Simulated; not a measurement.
# CrB2 (P6/mmm): a series of runs

Aim: see how the results for CrB2 move with the level of theory and the settings. Levels: PBE, revPBE. Tasks: band structure.

All numbers are computed with an electronic-structure code; they aren't measurements. Logs are shortened: lines on timing, memory, paths and dates and some standing lists are left out, and cuts for length are marked.

**1. The crystal as given**

It takes space group P6/mmm (No. 191, hexagonal). Conventional cell: a = 2.970 Å, b = 2.970 Å, c = 3.070 Å, α = 90.00°, β = 90.00°, γ = 120.00°. Around Cr (site symmetry 6/mmm) lie 12 B at 2.30 Å. Around B (site symmetry -6m2) lie 3 B at 1.71 Å.

**2. Band structure, PBE, collinear spin, ferromagnetic start**

input.yaml reads:

```yaml
crystal:
  lattice:
    - [2.97, 0.0, 0.0]
    - [-1.485, 2.5720954492, 0.0]
    - [0.0, 0.0, 3.07]
  atoms:
    - { symbol: Cr, position: [0.0, 0.0, 0.0], spin: 3.0 }
    - { symbol: B, position: [0.6666666667, 0.3333333333, 0.5] }
    - { symbol: B, position: [0.3333333333, 0.6666666667, 0.5] }
hamiltonian:
  xc: pbe
  pseudopotentials: { kind: paw }
magnetization:
  spin_polarized: true
kpoints:
  mp_grid: { grid: [10, 10, 9] }
  band_path:
    path:
      - [[0.0, 0.0, 0.0], [0.5, 0.0, 0.0], [0.3333333333, 0.3333333333, 0.0], [0.0, 0.0, 0.0], [0.0, 0.0, 0.5], [0.5, 0.0, 0.5], [0.3333333333, 0.3333333333, 0.5], [0.0, 0.0, 0.5]]
      - [[0.5, 0.0, 0.5], [0.5, 0.0, 0.0]]
      - [[0.3333333333, 0.3333333333, 0.0], [0.3333333333, 0.3333333333, 0.5]]
    npoints: 14
scf:
  occupations: { method: fermi_dirac, width: 0.05 }
  n_extra_bands: 7
output:
  forces: true
  stress: true
  eigenvalues: true
  fatbands: false
  write_density: true
  write_potential: true
  elf: true
  volumetric_format: npy
```

Potentials or basis: built-in PAW.

Run with:

```sh
$ dft run input.yaml --threads 2 --pin off --max-ram 5632MiB --backend cpu --events-out ev --progress --plain --runs-dir out
```

The program printed:

```text
Warning: RAYON_NUM_THREADS=2 ignored (pool sized by the plan → 2); use --threads N
scf.n_extra_bands = 7 over 10 filled bands (N_el = 20.0): the run solves 17 bands
Engine: dft, x86_64-unknown-linux-gnu
Pseudopotentials: kind: paw
Pseudopotential: Cr, paw, valence charge 14, recommended cutoff 420 eV (normal), Cr.paw
Pseudopotential: B, paw, valence charge 3, recommended cutoff 420 eV (normal), B.paw
Functional definition: PBE
  parameter kappa = 0.804
  parameter beta = 0.06672455060314922
  exchange = pbe_x(kappa = kappa, mu = beta*pi^2/3)
  correlation = pbe_c(beta = beta)
Crystal: 3 atoms, lattice volume = 23.452 Å³
Basis set: ecut = 420 eV, 443 PW (Γ), exchange–correlation on 40×40×48 points (8 copies of the dense FFT grid, shifted against one another)
Bands: 17, of which v1, the nominal top of the filled ones, is band 10 counted from 1 (9 counted from 0)
Symmetry: 24 space group operations
Space group: P6/mmm (ITA 191), of the structure as read, at distance tolerance 2.9e-5 Å
Magnetic group: BNS 191.233 (UNI 1463), of the structure as read, at distance tolerance 2.9e-5 Å
k-points: 70 of 900
Non-local potential: Cr, projectors of the file, l = 0: 3, l = 1: 2, l = 2: 3, l = 3: 1
Non-local potential: B, projectors of the file, l = 0: 2, l = 1: 2, l = 2: 1
PAW form: soft (Blöchl's): semilocal exchange-correlation on the pseudo side does not see the compensation charge
PAW one-centre angular grid: Cr, 590 points (default); XC on 64 Gauss nodes
PAW one-centre angular grid: B, 110 points (default); XC on 64 Gauss nodes
Initial density: superposition of atomic densities (chi_scale 0.1, normalization cell)
Starting moments: Σ|m| = 3 μB on 1 of 3 sites
Initial wavefunctions: pseudopotential atomic-orbital guess
Functional: x = pbe(κ = 0.804, μ = 0.2195149727645171), c = pbe(β = 0.06672455060314922)
SCF iter   1: F=—  HF=-3696.370299 eV  |F-HF|=—  |Δ(HF+E_count)|=         —  Δρ=2.59e-1 (↑2.59e-1 ↓6.49e-2)  dr2=2.12e1  dr2_m=3.97e0  M=0.556 μB ∫|m|=0.570 μB  β_m=0.30  ethr=3.10e-3  ⟨swp⟩=4.1  Hψ=9980  notcnv=0
Mixer restart at iter 1: flushing history
preconditioner: auto → none  [metal: Δε(μ)=0.011 eV  Ē_g=11.717 eV  σ=0.050 eV  W_gap=0.05  n_scr=8 (ndim 8)  ℏωp=26.6 eV  f_vac=0.000  D(μ)=1.88/eV (n_scr^D=20)  sad-step TF]
SCF iter   2: F=—  HF=-3692.237558 eV  |F-HF|=—  |Δ(HF+E_count)|=    4.13e0  Δρ=1.24e-1 (↑1.24e-1 ↓4.52e-2)  dr2=5.85e0  dr2_m=1.04e0  M=0.910 μB ∫|m|=0.929 μB  β_m=0.44  ethr=3.10e-3  ⟨swp⟩=3.0  Hψ=6121  notcnv=0  defer=144
SCF iter   3: F=—  HF=-3690.214901 eV  |F-HF|=—  |Δ(HF+E_count)|=    2.02e0  Δρ=3.51e-2 (↑3.51e-2 ↓1.31e-2)  dr2=1.84e-1  dr2_m=5.24e-2  M=1.395 μB ∫|m|=1.490 μB  β_m=0.53  ethr=3.10e-3  ⟨swp⟩=3.2  Hψ=5503  notcnv=0  defer=143
SCF iter   4: F=—  HF=-3690.503265 eV  |F-HF|=—  |Δ(HF+E_count)|=   2.88e-1  Δρ=9.38e-3 (↑9.30e-3 ↓9.38e-3)  dr2=4.73e-2  dr2_m=4.92e-3  M=1.334 μB ∫|m|=1.440 μB  β_m=0.59  ethr=9.22e-4  ⟨swp⟩=2.0  Hψ=5570  notcnv=0  defer=166
SCF iter   5: F=—  HF=-3690.582149 eV  |F-HF|=—  |Δ(HF+E_count)|=   7.89e-2  Δρ=5.73e-3 (↑4.41e-3 ↓5.73e-3)  dr2=2.19e-3  dr2_m=5.01e-3  M=1.294 μB ∫|m|=1.394 μB  β_m=0.79  ethr=2.37e-4  ⟨swp⟩=2.9  Hψ=4405  notcnv=0  defer=168
SCF iter   6: F=—  HF=-3690.597980 eV  |F-HF|=—  |Δ(HF+E_count)|=   1.58e-2  Δρ=2.14e-3 (↑4.45e-4 ↓2.14e-3)  dr2=1.14e-3  dr2_m=2.80e-4  M=1.268 μB ∫|m|=1.364 μB  β_m=0.69  ethr=1.10e-5  ⟨swp⟩=2.1  Hψ=5136  notcnv=0  defer=170
SCF iter   7: F=—  HF=-3690.598194 eV  |F-HF|=—  |Δ(HF+E_count)|=   2.15e-4  Δρ=1.52e-3 (↑1.52e-3 ↓1.17e-3)  dr2=3.76e-5  dr2_m=3.80e-4  M=1.254 μB ∫|m|=1.345 μB  β_m=0.85  ethr=5.68e-6  ⟨swp⟩=2.2  Hψ=3348  notcnv=0  defer=170
SCF iter   8: F=—  HF=-3690.598157 eV  |F-HF|=—  |Δ(HF+E_count)|=   3.77e-5  Δρ=1.81e-4 (↑1.81e-4 ↓1.54e-4)  dr2=1.27e-5  dr2_m=1.77e-6  M=1.246 μB ∫|m|=1.334 μB  β_m=0.81  ethr=1.88e-7  ⟨swp⟩=2.2  Hψ=3820  notcnv=0  defer=170
SCF iter   9: F=—  HF=-3690.598153 eV  |F-HF|=—  |Δ(HF+E_count)|=   3.08e-6  Δρ=1.53e-4 (↑1.53e-4 ↓3.37e-5)  dr2=6.80e-6  dr2_m=1.10e-6  M=1.244 μB ∫|m|=1.332 μB  β_m=0.90  ethr=6.34e-8  ⟨swp⟩=1.1  Hψ=2500  notcnv=0  defer=170
SCF iter  10: F=—  HF=-3690.598153 eV  |F-HF|=—  |Δ(HF+E_count)|=   2.81e-7  Δρ=2.03e-5 (↑2.03e-5 ↓8.12e-6)  dr2=1.09e-7  dr2_m=3.33e-8  M=1.244 μB ∫|m|=1.332 μB  β_m=0.82  ethr=3.40e-8  ⟨swp⟩=2.1  Hψ=2909  notcnv=0  defer=170
SCF iter  11: F=—  HF=-3690.598153 eV  |F-HF|=—  |Δ(HF+E_count)|=   1.37e-8  Δρ=3.58e-6 (↑1.94e-6 ↓3.58e-6)  dr2=6.97e-9  dr2_m=1.71e-10  M=1.244 μB ∫|m|=1.332 μB  β_m=0.79  ethr=5.45e-10  ⟨swp⟩=2.2  Hψ=2982  notcnv=0  defer=170
SCF iter  12: F=-3690.598153 eV  HF=-3690.598153 eV  |F-HF|=4.46e-11  |Δ(HF+E_count)|=   1.03e-9  Δρ=3.11e-7 (↑2.29e-7 ↓3.11e-7)  dr2=5.69e-11  dr2_m=4.92e-12  M=1.244 μB ∫|m|=1.332 μB  ethr=3.49e-11  ⟨swp⟩=8.2  Hψ=12890  notcnv=0
SCF 1 converged in 12 iterations: F = -3690.598153 eV  dr2 = 5.69e-11
NSCF: frozen V_eff on 129 k-points
SCF converged after 12 iterations
Magnetization: 1.2443 μB (10.6222 up, 9.3778 down)
Absolute magnetization: 1.3318 μB (∫|ρ↑−ρ↓|, with the PAW one-centre terms)
Spin contamination: 0.0170 ħ² per cell (⟨S²⟩ above its minimum at these occupations)
Per-site moments (μB) at R_I (Å): [(1.176811910485796, 0.9493349419585858), (-0.012219604219413744, 0.7073262485354702), (-0.012219604219413729, 0.7073262485354702)]
Free energy (F): -3690.598153 eV
Harris-Foulkes:  -3690.598153 eV  (|F-HF|=4.46e-11)
Internal energy: -3690.581810 eV  (E = F + TS)
E sigma→0 (E₀):  -3690.589982 eV
Entropy (-TS):   -0.016343 eV (-5.448 meV/atom)
Fermi energy:    16.477255 eV
--- Per-component energies (eV) ---
  E_band       = -138.808629
  E_kinetic    = 445.352735
  E_local      = -1464.179377  (includes V_loc(G=0)·N_el)
  E_nonlocal   = 102.162482
  E_hartree    = 640.441794
  E_xc         = -205.741536
  E_vxc        = -256.881483  (∫ρ·V_xc dr)
  E_paw        = -1353.264580  (= ΣΔE_a)
  E_vpaw       = -246.146653  (= ΣTr[D̂ρ^β])
  E_aug_tail   = 0.000403  (compensation charges beyond the density's cutoff)
  E_ewald      = -1855.353730
  E_smearing   = -0.016343  (= −TS)
  E_closure    = 0.000000  (closes the sum)
  Σ components = -3690.598153   (vs F -3690.598153, Δ=0.00e0)
--- Forces (eV/Å), atoms counted from 1 ---
  atom   1  Cr    -0.00000000     0.00000000     0.00000000
  atom   2  B     -0.00000000    -0.00000000     0.00000000
  atom   3  B      0.00000000     0.00000000    -0.00000000
  max |Σ_I F_I| component: 7.40e-17 eV/Å
--- Stress (GPa, compression-positive) ---
       -3.424029       0.000000      -0.000000
        0.000000      -3.424029      -0.000000
       -0.000000      -0.000000      -6.213306
  P = ⅓ Tr σ = -4.3538 GPa (-43.538 kbar)
--- Band table (eV; the first three rows and the last of 140) ---
  k-point 0 ↑: bands = ["-56.1490", "-27.5622", "-27.4144", "-27.4144", "1.7382", "12.6353", "12.6353", "12.7561", "13.6948", "16.0495", "16.0495", "18.5469", "18.5469", "21.7244", "21.7244", "23.7226", "24.4014"]
  k-point 1 ↑: bands = ["-56.1481", "-27.5735", "-27.4134", "-27.4134", "1.9079", "11.8031", "12.7695", "12.7695", "14.2753", "15.7970", "15.7970", "18.3099", "18.3099", "22.1952", "22.1952", "23.6335", "25.1469"]
  k-point 2 ↑: bands = ["-56.1461", "-27.6021", "-27.4110", "-27.4110", "2.3933", "10.2725", "13.1639", "13.1639", "14.9281", "15.2680", "15.2680", "17.6605", "17.6605", "23.3383", "23.3383", "23.4275", "26.7912"]
  k-point 69 ↓: bands = ["-54.7818", "-26.2993", "-26.2661", "-26.1738", "6.8345", "7.8621", "9.8155", "12.0973", "12.5525", "18.0910", "18.6870", "19.0441", "19.4939", "20.0797", "22.5521", "27.3189", "27.6231"]
```

Wall time 3 s (2 threads of Intel Xeon Platinum 8488C (Sapphire Rapids), shared host); peak memory 0.39 GiB.

What came out:

```
Free energy            : -3690.5982 eV
Pressure               : -4.4 GPa
Band gap on the k mesh : none (metal or under the smearing width)
Net moment             : 1.24 μB per cell
Absolute moment        : 1.33 μB per cell
Site moments           : Cr +1.18; B -0.01 μB
```

Levels at the corners of the path, in eV from the Fermi level:
Spin up:
| point | band 9 | band 10 | band 11 | band 12 | band 13 | band 14 |
| --- | --- | --- | --- | --- | --- | --- |
| Γ | -2.78 | -0.43 | -0.43 | 2.07 | 2.07 | 5.25 |
| M | -3.79 | -0.80 | -0.05 | 0.41 | 3.39 | 5.69 |
| K | -2.92 | -0.65 | -0.65 | -0.58 | 5.59 | 5.59 |
| Γ | -2.78 | -0.43 | -0.43 | 2.07 | 2.07 | 5.25 |
| A | -1.69 | -1.69 | -0.92 | -0.92 | -0.67 | 6.60 |
| L | -4.45 | -0.28 | 0.08 | 2.22 | 2.56 | 3.27 |
| H | -4.47 | -0.32 | 1.94 | 1.94 | 2.03 | 2.03 |
| A | -1.69 | -1.69 | -0.92 | -0.92 | -0.67 | 6.60 |
| L | -4.45 | -0.28 | 0.08 | 2.22 | 2.56 | 3.27 |
| M | -3.79 | -0.80 | -0.05 | 0.41 | 3.39 | 5.69 |
| K | -2.92 | -0.65 | -0.65 | -0.58 | 5.59 | 5.59 |
| H | -4.47 | -0.32 | 1.94 | 1.94 | 2.03 | 2.03 |
Spin down:
```tsv
point	band 5	band 6	band 7	band 8	band 9	band 10	band 11	band 12	band 13	band 14
Γ	-14.68	-3.40	-3.40	-2.76	-2.46	0.43	0.43	2.76	2.76	5.31
M	-10.33	-10.31	-4.05	-3.67	-2.81	0.02	1.16	1.93	3.38	6.15
K	-9.29	-9.29	-8.28	-2.43	-2.43	0.34	0.34	1.04	5.93	5.93
Γ	-14.68	-3.40	-3.40	-2.76	-2.46	0.43	0.43	2.76	2.76	5.31
A	-12.56	-8.85	-1.34	-1.34	-0.96	-0.96	-0.63	-0.63	1.11	6.52
L	-10.29	-8.43	-5.38	-4.57	-4.40	1.32	1.65	3.00	3.20	4.12
H	-9.12	-9.12	-6.71	-4.15	-4.15	1.63	2.78	2.78	2.89	2.89
A	-12.56	-8.85	-1.34	-1.34	-0.96	-0.96	-0.63	-0.63	1.11	6.52
L	-10.29	-8.43	-5.38	-4.57	-4.40	1.32	1.65	3.00	3.20	4.12
M	-10.33	-10.31	-4.05	-3.67	-2.81	0.02	1.16	1.93	3.38	6.15
K	-9.29	-9.29	-8.28	-2.43	-2.43	0.34	0.34	1.04	5.93	5.93
H	-9.12	-9.12	-6.71	-4.15	-4.15	1.63	2.78	2.78	2.89	2.89
```

Caveat: a cell with one magnetic atom can't hold antiferromagnetic order, which such compounds often take.

**3. Band structure, revPBE, collinear spin, ferromagnetic start**

input.yaml, as its differences from that of step 2:

```diff
@@ -10,3 +10,3 @@
 hamiltonian:
-  xc: pbe
+  xc: revpbe
   pseudopotentials: { kind: paw }
@@ -29,3 +29,3 @@
   eigenvalues: true
-  fatbands: false
+  fatbands: true
   write_density: true
```

Potentials or basis: built-in PAW.

Run with:

```sh
$ dft run input.yaml --threads 2 --pin off --max-ram 5632MiB --backend cpu --events-out ev --progress --plain --runs-dir out
```

It took 3.2 s on 2 threads of Intel Xeon 6975P-C (Granite Rapids), shared host; peak memory 0.39 GiB.

Results (log left out):

```
Free energy            : -3695.3925 eV
Pressure               : -0.1 GPa
Band gap on the k mesh : none (metal or under the smearing width)
Net moment             : 1.31 μB per cell
Absolute moment        : 1.41 μB per cell
Site moments           : Cr +1.24; B -0.01 μB
```

Stress tensor (GPa, compression positive):
```
 1.07  0.00  0.00
 0.00  1.07  0.00
 0.00  0.00 -2.33
```

Levels at the corners of the path, in eV from the Fermi level:
Spin up:
| point | band 8 | band 9 | band 10 | band 11 | band 12 | band 13 | band 14 | band 15 |
| --- | --- | --- | --- | --- | --- | --- | --- | --- |
| Γ | -3.75 | -2.77 | -0.45 | -0.45 | 2.07 | 2.07 | 5.25 | 5.25 |
| M | -4.04 | -3.82 | -0.82 | -0.07 | 0.38 | 3.42 | 5.70 | 7.18 |
| K | -2.93 | -2.93 | -0.67 | -0.67 | -0.61 | 5.61 | 5.61 | 9.24 |
| Γ | -3.75 | -2.77 | -0.45 | -0.45 | 2.07 | 2.07 | 5.25 | 5.25 |
| A | -2.02 | -1.71 | -1.71 | -0.90 | -0.90 | -0.71 | 6.64 | 9.34 |
| L | -5.06 | -4.46 | -0.32 | 0.06 | 2.20 | 2.56 | 3.26 | 5.32 |
| H | -4.47 | -4.47 | -0.36 | 1.92 | 1.92 | 2.01 | 2.01 | 5.30 |
| A | -2.02 | -1.71 | -1.71 | -0.90 | -0.90 | -0.71 | 6.64 | 9.34 |
| L | -5.06 | -4.46 | -0.32 | 0.06 | 2.20 | 2.56 | 3.26 | 5.32 |
| M | -4.04 | -3.82 | -0.82 | -0.07 | 0.38 | 3.42 | 5.70 | 7.18 |
| K | -2.93 | -2.93 | -0.67 | -0.67 | -0.61 | 5.61 | 5.61 | 9.24 |
| H | -4.47 | -4.47 | -0.36 | 1.92 | 1.92 | 2.01 | 2.01 | 5.30 |
Spin down:
```csv
point,band 5,band 6,band 7,band 8,band 9,band 10,band 11,band 12,band 13,band 14
Γ,-14.72,-3.37,-3.37,-2.76,-2.41,0.48,0.48,2.82,2.82,5.32
M,-10.35,-10.35,-4.05,-3.64,-2.77,0.07,1.24,2.01,3.40,6.19
K,-9.32,-9.32,-8.28,-2.40,-2.40,0.41,0.41,1.10,5.97,5.97
Γ,-14.72,-3.37,-3.37,-2.76,-2.41,0.48,0.48,2.82,2.82,5.32
A,-12.62,-8.85,-1.30,-1.30,-0.95,-0.95,-0.56,-0.56,1.19,6.55
L,-10.32,-8.45,-5.37,-4.54,-4.40,1.40,1.72,3.04,3.25,4.18
H,-9.14,-9.14,-6.71,-4.14,-4.14,1.70,2.82,2.82,2.96,2.96
A,-12.62,-8.85,-1.30,-1.30,-0.95,-0.95,-0.56,-0.56,1.19,6.55
L,-10.32,-8.45,-5.37,-4.54,-4.40,1.40,1.72,3.04,3.25,4.18
M,-10.35,-10.35,-4.05,-3.64,-2.77,0.07,1.24,2.01,3.40,6.19
K,-9.32,-9.32,-8.28,-2.40,-2.40,0.41,0.41,1.10,5.97,5.97
H,-9.14,-9.14,-6.71,-4.14,-4.14,1.70,2.82,2.82,2.96,2.96
```

Caveat: a cell with one magnetic atom can't hold antiferromagnetic order, which such compounds often take; the PAW data sets come from PBE, with cores solved anew for the run's functional, which leaves a small shift of forces and pressure.
